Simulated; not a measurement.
## Where the states of NaWO$_{3}$ lie

```cif
data_structure
_symmetry_space_group_name_H-M 'P 1'
_symmetry_Int_Tables_number 1
_cell_length_a 3.8500
_cell_length_b 3.8500
_cell_length_c 3.8500
_cell_angle_alpha 90.000
_cell_angle_beta 90.000
_cell_angle_gamma 90.000
_cell_volume 57.07
loop_
_atom_site_label
_atom_site_type_symbol
_atom_site_fract_x
_atom_site_fract_y
_atom_site_fract_z
_atom_site_occupancy
Na1 Na 0.00000 0.00000 0.00000 1
W1 W 0.50000 0.50000 0.50000 1
O1 O 0.50000 0.50000 0.00000 1
O2 O 0.00000 0.50000 0.50000 1
O3 O 0.50000 0.00000 0.50000 1
```

The runs use the primitive cell with vectors (3.850, 0.000, 0.000), (0.000, 3.850, 0.000), (0.000, 0.000, 3.850) Å, to which the k mesh refers.

The conventional cell has a = 3.850 Å, b = 3.850 Å, c = 3.850 Å, α = 90.00°, β = 90.00°, γ = 90.00°. Na (atom 1) has 12 O at 2.72 Å as nearest neighbours. W (atom 2) has 6 O at 1.93 Å as nearest neighbours. O (atom 3) has 2 W at 1.93 Å as nearest neighbours.

The cell comes from COD entry 1010419, which wasn't checked; take it as a given geometry. It is an old determination, and later ones may differ.

Spin polarisation is left out, and whether a magnetic state lies lower isn't shown here.

Spin–orbit coupling is left out, though it moves levels of the heavy atoms by tenths of an eV or more.

The calculation used DFT, PBE, all-electron LAPW, scalar-relativistic.

Sampling and basis: a Γ-centred 8×8×8 k mesh, Fermi–Dirac smearing of 0.08 eV, basis error target 1 meV/atom, no spin polarisation.

(1) Which of the resolved shells contributes most within 0.3 eV of the Fermi level?

(2) Where is the centre of the filled W 5d states between -14 eV and the top of the filled states?

(3) Tabulate the density of states.

Results:

(1) W 5d, with 73 % of all states there; O 2p follows with 24 %.

(2) -5.59 eV from the Fermi level.

(3) States per eV and cell, averaged over 0.6 eV, from -9.4 to 6.6 eV, with energies (bin centres) from the Fermi level; empty bins are left out. The partial columns, the largest 4 alone, are projections on Löwdin-orthogonalised atomic shells (those that the program's projection atoms carry: the occupied ones and, for some elements, an empty d or f shell; other empty shells have no column), summed over atoms of an element. Weights on diffuse s and p shells depend on that basis and aren't pure angular character.
```
E (eV)  total  O 2p  W 5d  Na 3s  O 2s
  -9.2   2.47  1.60  0.70   0.00  0.02
  -8.6   1.80  1.22  0.44   0.02  0.02
  -8.0   2.76  1.87  0.75   0.03  0.03
  -7.4   3.14  2.23  0.75   0.03  0.05
  -6.8   3.59  2.63  0.84   0.02  0.03
  -6.2   2.97  2.38  0.48   0.01  0.03
  -5.6   2.33  1.99  0.22   0.03  0.03
  -5.0   2.50  2.27  0.13   0.03  0.03
  -4.4   5.09  4.82  0.15   0.02  0.03
  -3.8   2.48  2.43  0.02   0.00  0.00
  -3.2   0.88  0.87  0.00   0.00  0.00
  -1.4   0.33  0.03  0.30   0.00  0.00
  -0.8   0.78  0.12  0.64   0.00  0.00
  -0.2   0.92  0.20  0.69   0.01  0.00
   0.4   1.34  0.35  0.94   0.02  0.00
   1.0   1.96  0.58  1.30   0.03  0.00
   1.6   2.75  0.85  1.74   0.06  0.00
   2.2   1.39  0.42  0.83   0.06  0.01
   2.8   0.68  0.18  0.33   0.10  0.03
   3.4   0.52  0.03  0.19   0.15  0.11
   4.0   1.05  0.09  0.49   0.18  0.20
   4.6   1.44  0.16  0.59   0.30  0.24
   5.2   2.00  0.23  0.51   0.86  0.19
   5.8   1.35  0.19  0.32   0.60  0.10
   6.4   1.06  0.18  0.36   0.23  0.09
```

Cost: the run behind this (5 atoms in its input) needed 53 s (wall time) on 2 threads (processor not recorded). The program was a development build.
